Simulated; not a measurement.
**A vibration from a frozen displacement in In$_{2}$O$_{3}$**

Computed with an electronic-structure code, DFT r2SCAN, scalar-relativistic, plane waves, PAW. Settings: plane waves to 500 eV, k-mesh 6×6×6 (Γ-centred), Gaussian smearing 0.05 eV. No spin polarisation. Energies are free energies at this smearing, counted from the undisturbed cell; pressure is positive in compression.

The starting cell (relaxed at this level; this form isn't the usual structure):

```
In O
1.0
     2.75394    1.58999    4.85342
    -2.75394    1.58999    4.85342
     0.00000   -3.17997    4.85342
In O
4 6
Cartesian
  0.0000 0.0000 5.1990
  0.0000 0.0000 2.0811
  0.0000 0.0000 9.3612
  0.0000 0.0000 12.4792
  -1.1204 1.5900 8.4935
  -0.8167 -1.7653 8.4935
  1.9372 0.1753 8.4935
  1.1204 -1.5900 6.0668
  0.8167 1.7653 6.0668
  -1.9372 -0.1753 6.0668
```

Atom 1 (In) is moved by x along the Cartesian unit vector (0.000, 0.000, -1.000); the cell and all other atoms stay fixed. The cell's volume is 127.51 Å³; the moved atoms weigh 114.818 u together and the others 440.448 u.

```
  x (Å)  ΔE (meV/cell) total force on the moved atoms along the move (eV/Å) pressure (GPa)
-0.2000         222.63                                                2.0291          0.2873
-0.1500         130.80                                                1.6320          0.0914
-0.1000          60.64                                                1.1621         -0.0280
-0.0500          15.82                                                0.6188         -0.0587
 0.0000           0.00                                                0.0014          0.0116
 0.0500          16.91                                               -0.6904          0.1950
 0.1000          70.29                                               -1.4574          0.5028
 0.1500         163.91                                               -2.3001          0.9462
 0.1750         226.99                                               -2.7500          1.2220
 0.2000         301.57                                               -3.2190          1.5353
```

Question: What frequency belongs to this motion?

Answer: The force constant is k = −dF/dx = 13.092 eV/Å², from the parabola through x = -0.0500, 0 and 0.0500. In every cell the moved atoms swing against the rest, so the mass is μ = m₁m₂/(m₁ + m₂) = 91.076 u, and ν̃ = 521.5 cm⁻¹ × √(|k|/μ) = 198 cm⁻¹. The pattern needn't be a normal mode: ν̃² is then a weighted mean of the squared nonzero frequencies at the zone centre of this cell, taken without macroscopic field, so it lies between the lowest and the highest of them.

Question: How far does the harmonic law reach?

Answer: At x = -0.200 Å, kx²/2 = 261.84 meV against the computed 222.63 meV (-15.0 %): the well softens in this direction at large amplitude.

Cost: 10 runs of about 5.3 core-minutes in all, on Intel Xeon Platinum 8488C (Sapphire Rapids) (shared hosts).